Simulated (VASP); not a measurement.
**ScS in VASP: convergence with ENCUT**

ScS:

```
Sc S
1.0
     0.00000    2.58300    2.58300
     2.58300    0.00000    2.58300
     2.58300    2.58300    0.00000
Sc S
1 1
Direct
  0.50056 0.49700 0.50659
  0.00821 0.00517 0.99258
```

The cell isn't the ideal one: atoms moved at random, drawn with an rms of 0.02 Å.

| Quantity | Value |
| --- | --- |
| Program | VASP 6.6.1 |
| Task | single point |
| Functional | PBE |
| Potentials or basis | VASP PAW PBE potentials, release 64 (Sc_sv, S) |
| Cutoff | 200 eV |
| k mesh | 7 × 7 × 7 |
| Occupations | gaussian, width 0.02 eV |
| Spin | no spin polarisation |

These are the settings of the first run; the series varies ENCUT, with any setting tied to it.

Hardware: 1 thread of Intel(R) Xeon(R) 6975P-C (Granite Rapids) (shared host).

Q: The values tried are 200 eV, 250 eV, 300 eV, 350 eV, 400 eV, 450 eV, 500 eV, 600 eV, 800 eV, loosest first. From which on does the energy stay within 1 meV/atom of the tightest run that finished?

A: From 400 eV on.

```tsv
ENCUT	energy less the tightest run, at zero smearing (meV/atom)	largest force (eV/Å)	SCF cycles	CPU time (s)	peak memory (GiB)
200 eV	57.95	0.341	13	11	0.13
250 eV	10.89	0.337	13	13	0.14
300 eV	3.68	0.340	13	16	0.16
350 eV	1.42	0.339	13	15	0.17
400 eV	0.76	0.339	13	16	0.17
450 eV	0.67	0.338	13	36	0.2
500 eV	0.46	0.338	13	38	0.21
600 eV	0.11	0.338	13	54	0.24
800 eV	0.00	0.338	13	70	0.31
```

Against the tightest run, the largest force stays within 0.005 eV/Å from 200 eV on. The tightest run that finished is the yardstick and may itself not be fully converged.
